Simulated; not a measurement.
# EuMg2Bi2 (P-3m1): equation of state

One table from this session's results is given with a row withheld; the runs are named, their logs left out.

Computed with an electronic-structure code (DFT PBE, scalar-relativistic, plane waves, PAW, unless a step's input says otherwise).

6 further runs of the same task are left out: 5 that didn't finish, 1 set aside as unsound or not needed. Runs told in other sessions of the task aren't counted.

## The structure to begin with

Symmetry: P-3m1, No. 164, trigonal system. Conventional cell: a = 4.836 Å, b = 4.836 Å, c = 7.846 Å, α = 90.00°, β = 90.00°, γ = 120.00°. Eu (site symmetry -3m) has 6 Bi at 3.40 Å in its first shell of neighbours. Mg (site symmetry 3m) is surrounded by 4 Bi at 2.96 to 3.00 Å. Around Bi (site symmetry 3m) lie 4 Mg at 2.96 to 3.00 Å and 3 Eu at 3.40 Å.

As a file:

```
Eu Mg Bi
1.0
     4.83565    0.00000    0.00000
    -2.41782    4.18779    0.00000
     0.00000    0.00000    7.84628
Eu Mg Bi
1 2 2
Direct
  0.00000 0.00000 0.00000
  0.66667 0.33333 0.62864
  0.33333 0.66667 0.37136
  0.66667 0.33333 0.24638
  0.33333 0.66667 0.75362
```

An earlier run at PBE left this cell at 31.779 Å³/atom and -0.01 GPa (8×8×4 mesh).

Volume factors to run: 0.980, 1.020, 0.960, 1.040, 1.070, 1.100, 0.945.

The first run:

The input, input.yaml:

```yaml
crystal:
  lattice:
    - [4.8031935057, 0.0, 0.0]
    - [-2.4015967529, 4.1596875952, 0.0]
    - [0.0, 0.0, 7.7936158694]
  atoms:
    - { symbol: Eu, position: [0.0, 0.0, 0.0], spin: 7.59 }
    - { symbol: Mg, position: [0.6666666667, 0.3333333333, 0.6286406384] }
    - { symbol: Mg, position: [0.3333333333, 0.6666666667, 0.3713593616] }
    - { symbol: Bi, position: [0.6666666667, 0.3333333333, 0.2463811037] }
    - { symbol: Bi, position: [0.3333333333, 0.6666666667, 0.7536188963] }
basis:
  ecutwfc: 420
  ecutrho_ratio: 4
kpoints:
  mp_grid: { grid: [8, 8, 4] }
hamiltonian:
  xc: pbe
scf:
  occupations: { method: gaussian, width: 0.05 }
output:
  forces: true
  stress: true
  eigenvalues: true
  populations: true
magnetization:
  spin_polarized: true
relax:
  f_tol: 0.01
  max_steps: 40
  cell: { stress_tol: 0.1, fix: [volume] }
```

Started as:

```
$ dft run input.yaml --threads 4 --pin off --max-ram 7168MiB --backend cpu --events-out ev --progress --plain --runs-dir out
```

Steps of the session up to this table: At 0.980 of the relaxed volume; At 1.020 of the relaxed volume; At 0.960 of the relaxed volume; Scaling the volume by 1.040; Scaling the volume by 1.070; Scaling the volume by 1.100; Scaling the volume by 0.945.

One of the session's tables, all rows but one given; the rest of the session is left out.

It belongs to the step «The fit». 

```
volume (Å³/atom)  energy (meV/atom)  pressure (GPa)  moment of atom 1 (μB)
          30.031              11.08            2.13                   6.87
          30.507               5.69            1.49                   6.88
          31.143                  ?               ?                      ?
          31.779               0.00           -0.01                   6.90
          32.414               1.32           -0.65                   6.91
          33.050               5.04           -1.22                   6.92
          34.003              14.60           -1.98                   6.93
          34.956              28.32           -2.62                   6.94
```

Estimate the missing values for volume (Å³/atom) = 31.143.

Worked estimate for «energy (meV/atom)». A straight line through the neighbours (30.507, 5.69) and (31.779, 0.00) gives 5.69 + (0.00 − 5.69) × (31.143 − 30.507) / (31.779 − 30.507) = 2.85; a parabola fitted to 4 rows on both sides gives 1.39.

**Answer.** energy (meV/atom): 1.36; pressure (GPa): 0.70; moment of atom 1 (μB): 6.89. In «energy (meV/atom)» the line misses by +1.49 and the parabola by +0.03.

Limits of these values: Warnings in the runs' records: given moment on shells, stability check not made.

Timing: 8 of the runs behind this (inputs of 5 atoms) took 35 to 62 s of wall time each (median 39 s), on 4 threads of Arm Neoverse V1. The hosts were shared, and the program was a development build.
